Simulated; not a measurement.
The system is Mg2Ge.

```
CELL_PARAMETERS angstrom
0.00000 3.18900 3.18900
3.18900 0.00000 3.18900
3.18900 3.18900 0.00000
ATOMIC_POSITIONS crystal
Ge 0.00000 0.00000 0.00000
Mg 0.75000 0.75000 0.75000
Mg 0.25000 0.25000 0.25000
```

| Quantity | Value |
| --- | --- |
| Program | unnamed code |
| Task | single point |
| Functional | PBE |
| Potentials or basis | all-electron LAPW, scalar-relativistic |
| Cutoff | 195 eV (chosen from the basis error) |
| Basis error allowed | 0.001 eV/atom |
| k mesh | 7 × 7 × 7 |
| Occupations | fermi-dirac, width 0.05 eV |
| Spin | no spin polarisation |

On this cell: pressure 1.0 GPa; largest force zero by symmetry; band gap on the k mesh 0.28 eV, indirect (least direct gap 1.06 eV).

The same run follows on a disturbed copy (atoms moved at random, drawn with an rms of 0.05 Å):

```
Ge Mg
1.0
     0.00000    3.18900    3.18900
     3.18900    0.00000    3.18900
     3.18900    3.18900    0.00000
Ge Mg
1 2
Direct
  0.99220 0.99901 0.00850
  0.74735 0.75578 0.74387
  0.24822 0.25064 0.25047
```

Problem. What changes?

Solution. The energy moves by +2.0 meV/atom; pressure 1.1 GPa; largest force 0.223 eV/Å; band gap on the k mesh 0.25 eV, indirect (least direct gap 1.03 eV).

Forces in eV/Å, atoms in the order of the input:
```
Ge  -0.122 -0.095  0.161
Mg   0.080  0.122 -0.123
Mg   0.042 -0.027 -0.037
```

Stress tensor (GPa, compression positive):
```
 1.05  0.08 -0.13
 0.08  1.07 -0.05
-0.13 -0.05  1.05
```

Caveats: an odd mesh through Γ misses points on the zone boundary, where band edges often lie.

Cost: of two timed runs behind this (PBE single point; inputs of 3 atoms), the shorter needed 3.8 s of wall time and the longer 40 s, on 2 threads of Arm Neoverse V2. Launch command: `dft run input.yaml --threads 2 --pin off --max-ram 6144MiB --backend cpu --events-out ev --progress --plain --runs-dir out`. The hosts were shared with other jobs. The program was a development build.
